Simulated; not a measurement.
**TePd: a single-point run**

Wanted: a converged single-point run for TePd, and a check of what comes out. The structure is shown as the input types it.

Computed with an electronic-structure code (DFT, PBEsol, all-electron PAW with datasets made for the crystal, scalar-relativistic, unless a step's input says otherwise).

### 1 The structure to begin with

The structure is hexagonal, space group P6_3/mmc (No. 194). The conventional cell has a = 2.927 Å, b = 2.927 Å, c = 4.017 Å, α = 90.00°, β = 90.00°, γ = 120.00°. Te (site symmetry -6m2) is surrounded by 6 Pd at 1.97 Å. Around Pd (site symmetry -3m) lie 6 Te at 1.97 Å and 2 Pd at 2.01 Å.

Coordinates:

```
CELL_PARAMETERS angstrom
2.92741 0.00000 0.00000
-1.46370 2.53521 0.00000
0.00000 0.00000 4.01660
ATOMIC_POSITIONS crystal
Te 0.33333 0.66667 0.25000
Te 0.66667 0.33333 0.75000
Pd 0.00000 0.00000 0.00000
Pd 0.00000 0.00000 0.50000
```

### 2 The calculation

File input.yaml:

```yaml
crystal:
  lattice:
    - [2.92740533, 0.0, 0.0]
    - [-1.46370267, 2.53520738, 0.0]
    - [0.0, 0.0, 4.01659996]
  atoms:
    - { symbol: Te, position: [0.3333333333, 0.6666666667, 0.25] }
    - { symbol: Te, position: [0.6666666667, 0.3333333333, 0.75] }
    - { symbol: Pd, position: [0.0, 0.0, 0.0] }
    - { symbol: Pd, position: [0.0, 0.0, 0.5] }
kpoints:
  mp_grid: { grid: [9, 9, 6] }
  band_path:
    path:
      - [0.0, 0.0, 0.0]
      - [0.5, 0.0, 0.0]
      - [0.3333333333, 0.3333333333, 0.0]
      - [0.0, 0.0, 0.0]
      - [0.0, 0.0, 0.5]
      - [0.5, 0.0, 0.5]
      - [0.3333333333, 0.3333333333, 0.5]
      - [0.0, 0.0, 0.5]
      - [0.5, 0.0, 0.5]
    npoints: 8
scf:
  occupations: { method: fermi_dirac, width: 0.05 }
  max_iter: 75
hamiltonian:
  xc: pbesol
  pseudopotentials: { kind: all_electron, datasets: crystal }
output:
  forces: true
  stress: true
  eigenvalues: true
  efg: { contact_densities: true }
```

On the command line:

```bash
$ dft run input.yaml --threads 1 --pin off --max-ram 4096MiB --backend cpu --events-out ev --progress --plain --runs-dir out
```

Q: Will this input give a usable result? If not, why, and what should change?

This run ends as converged, with warnings (crystal datasets made, gradients without spin orbit). It gives a pressure of 1400 GPa, which is large; a structure far from rest gives such values too, whatever the setting.

The structure was scaled down until the atoms press into each other. The shortest distance in the input is 1.97 Å, between atoms 1 (Te) and 3 (Pd).

The cure: restore the intended size.

Of two timed runs behind this (inputs of 4 atoms), the shorter took 34 s of wall time and the longer 98 s, on one thread of Arm Neoverse V2. The hosts were shared, so the times are rough. The program was a development build.
